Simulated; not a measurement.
Density of states of CuI

```cif
data_structure
_symmetry_space_group_name_H-M 'P 1'
_symmetry_Int_Tables_number 1
_cell_length_a 4.0902
_cell_length_b 4.0902
_cell_length_c 6.5515
_cell_angle_alpha 90.000
_cell_angle_beta 90.000
_cell_angle_gamma 90.000
_cell_volume 109.60
loop_
_atom_site_label
_atom_site_type_symbol
_atom_site_fract_x
_atom_site_fract_y
_atom_site_fract_z
_atom_site_occupancy
Cu1 Cu 0.50000 0.50000 0.00000 1
Cu2 Cu 0.00000 0.00000 0.00000 1
I1 I 0.50000 0.00000 0.25697 1
I2 I 0.00000 0.50000 0.74303 1
```

The runs use the primitive cell with vectors (4.090, 0.000, 0.000), (0.000, 4.090, 0.000), (0.000, 0.000, 6.551) Å, to which the k mesh refers.

The conventional cell has a = 4.090 Å, b = 4.090 Å, c = 6.551 Å, α = 90.00°, β = 90.00°, γ = 90.00°. Cu (atom 1) has 4 I at 2.65 Å and 4 Cu at 2.89 Å as nearest neighbours. I (atom 3) is surrounded by 4 Cu at 2.65 Å.

The cell is the one relaxed in the Materials Project (mp-22863), not relaxed further here; entries there can be hypothetical.

Spin–orbit coupling is left out, though it moves levels of the heavy atoms by tenths of an eV or more.

Theory: DFT, r2SCAN, all-electron LAPW, scalar-relativistic.

Numerical set-up: a Γ-centred 6×6×4 k mesh, Fermi–Dirac smearing of 0.02 eV, basis error target 1 meV/atom, no spin polarisation.

States per eV and cell, averaged over 0.4 eV, from -6.1 to 5.7 eV, with energies (bin centres) from the valence-band top; empty bins are left out. The partial columns, the largest 4 alone, are projections on Löwdin-orthogonalised atomic shells (those that the program's projection atoms carry: the occupied ones and, for some elements, an empty d or f shell; other empty shells have no column), summed over atoms of an element. Weights on diffuse s and p shells depend on that basis and aren't pure angular character.

| E (eV) | total | Cu 3d | I 5p | Cu 4s | I 5s |
| --- | --- | --- | --- | --- | --- |
| -6.0 | 0.01 | 0.00 | 0.00 | 0.00 | 0.00 |
| -5.6 | 2.93 | 0.18 | 1.97 | 0.62 | 0.13 |
| -5.2 | 4.95 | 0.35 | 3.31 | 1.07 | 0.16 |
| -4.8 | 1.14 | 0.15 | 0.83 | 0.14 | 0.01 |
| -4.4 | 3.10 | 0.63 | 2.30 | 0.10 | 0.02 |
| -4.0 | 7.42 | 1.92 | 5.20 | 0.13 | 0.06 |
| -3.6 | 8.98 | 2.87 | 5.89 | 0.05 | 0.05 |
| -3.2 | 1.47 | 0.39 | 1.04 | 0.00 | 0.00 |
| -2.4 | 3.79 | 3.70 | 0.06 | 0.01 | 0.00 |
| -2.0 | 13.61 | 12.95 | 0.43 | 0.03 | 0.05 |
| -1.6 | 12.74 | 12.34 | 0.28 | 0.03 | 0.01 |
| -1.2 | 5.10 | 4.02 | 0.95 | 0.05 | 0.01 |
| -0.8 | 9.67 | 7.02 | 2.41 | 0.08 | 0.03 |
| -0.4 | 4.41 | 2.51 | 1.82 | 0.01 | 0.02 |
| 0.0 | 0.67 | 0.32 | 0.34 | 0.00 | 0.00 |
| 2.4 | 0.02 | 0.00 | 0.00 | 0.01 | 0.00 |
| 2.8 | 0.21 | 0.00 | 0.05 | 0.12 | 0.03 |
| 3.2 | 1.67 | 0.03 | 0.36 | 0.89 | 0.10 |
| 3.6 | 5.06 | 0.10 | 0.96 | 2.31 | 0.16 |
| 4.0 | 3.77 | 0.07 | 0.72 | 1.78 | 0.10 |
| 4.4 | 1.75 | 0.03 | 0.18 | 0.34 | 0.01 |
| 4.8 | 3.01 | 0.03 | 0.19 | 0.29 | 0.01 |
| 5.2 | 1.53 | 0.01 | 0.06 | 0.07 | 0.00 |
| 5.6 | 2.49 | 0.02 | 0.06 | 0.06 | 0.01 |

Task: Which of the resolved shells contributes most in the top eV of the valence band?

Result: Cu 3d, with 67 % of all states there; I 5p follows with 31 %.

Task: Where is the centre of the filled Cu 3d states between -13 eV and the top of the filled states?

Result: -1.91 eV from the valence-band top.

Cost: the run behind this (4 atoms in its input) needed 41 s (wall time) on one thread (processor not recorded). The program was a development build.
